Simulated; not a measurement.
An input for the program (SiC (Moissanite 3C)):

input.yaml

```yaml
crystal:
  lattice:
    - [0.0, 2.179, 2.179]
    - [2.179, 0.0, 2.179]
    - [2.179, 2.179, 0.0]
  atoms:
    - { symbol: Si, position: [0.0, 0.0, 0.0], spin: 0.5, spin_axis: [0.0, 0.0, 0.5] }
    - { symbol: C, position: [0.75, 0.75, 0.75] }
hamiltonian:
  xc: hf
  pseudopotentials: { kind: paw }
magnetization:
  noncollinear: true
  spin_orbit: false
kpoints:
  mp_grid: { grid: [5, 5, 5] }
scf:
  occupations: { method: tetrahedron }
  n_extra_bands: 6
output:
  forces: true
  stress: true
  dos: { projected: false, de: 0.05 }
```

Potentials or basis: built-in PAW.

The run is started by

```sh
$ dft run input.yaml --threads 2 --pin off --max-ram 5632MiB --backend cpu --events-out ev --progress --plain --runs-dir out
```

Problem. How does this run end?

Solution. The run stopped without a result. It printed:

Output:

```text
Error: 2 input errors — fix all and re-run
```

The run behind this (2 atoms in its input) lasted 0.07 s of wall time on 2 threads of Intel Xeon at 2.7 GHz. The host was shared with other jobs. The program was a development build.
